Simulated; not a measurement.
Input of a run:

Contents of input.yaml:

```yaml
crystal:
  lattice:
    - [-1.6815, 1.6815, 4.296]
    - [1.6815, -1.6815, 4.296]
    - [1.6815, 1.6815, -4.296]
  atoms:
    - { symbol: Au, position: [0.65, 0.65, 0.0] }
    - { symbol: Au, position: [0.35, 0.35, 0.0] }
    - { symbol: Mn, position: [0.0, 0.0, 0.0], spin: 5.5 }
hamiltonian:
  xc: pbesol
  pseudopotentials: { kind: paw }
magnetization:
  spin_polarized: true
kpoints:
  mp_grid: { grid: [11, 11, 11] }
scf:
  occupations: { method: fermi_dirac, width: 0.05 }
output:
  forces: true
  stress: true
  eigenvalues: true
```

Potentials or basis: built-in PAW.

The run is started by

```sh
$ dft run input.yaml --threads 2 --pin off --max-ram 5632MiB --backend cpu --events-out ev --progress --plain --runs-dir out
```

Task: Estimate the largest force.

Result: 1.984 eV/Å.

Task: Estimate the net moment.

Result: 4.00 μB per cell.

Task: Predict the site moments.

Result: Au +0.08; Mn +3.79 μB.

Stress tensor (GPa, compression positive):
```
-1.85  0.00  0.00
 0.00 -1.85  0.00
 0.00  0.00  7.32
```

Caveat: the PAW data sets come from PBE, with cores solved anew for the run's functional, which leaves a small shift of forces and pressure; forces of over 1 eV/Å show positions far from the minimum, so gaps and moduli don't describe the material at rest. Spin-orbit coupling is left out, which matters for the levels of Au.

Timing: the PBEsol single point behind this (3 atoms in its input) needed 17 s of wall time on 2 threads of Arm Neoverse V1, with a peak memory of 0.56 GiB. The host was shared, and the program was a development build.
